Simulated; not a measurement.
**Lattice vibrations of BeCo at Γ at 15 GPa**

All numbers below come from DFT PBEsol, scalar-relativistic, plane waves, PAW. Cutoff 420 eV, 16×16×16 k-points (Γ-centred), Gaussian smearing of 0.20 eV. Collinear spin, site moments 0.0, 0.3 μB. Phonons by linear response, acoustic sum rule imposed.

The cell, relaxed at 15 GPa:
```yaml
crystal:
  lattice:
    - [2.51368, 0.00000, 0.00000]
    - [0.00000, 2.51368, 0.00000]
    - [0.00000, 0.00000, 2.51368]
  atoms:
    - { symbol: Be, position: [0.00000, 0.00000, 0.00000] }
    - { symbol: Co, position: [0.50000, 0.50000, 0.50000] }
```

In a metal, frequencies and elastic constants depend on the k mesh and the smearing, soft modes and shear constants most. Other phases may be more stable at this pressure.

Problem. Is this structure stable against zone-centre distortions?

Solution. Yes, at Γ: no optical mode is imaginary. Strains and other wave vectors aren't tested by this run.

Problem. List the optical modes at Γ (i marks imaginary ones).

Solution.
```tsv
frequency (meV)	degeneracy
73.4	3
```

Cost: 1 run of about 1.5 core-minutes, on Arm Neoverse N1 (shared hosts).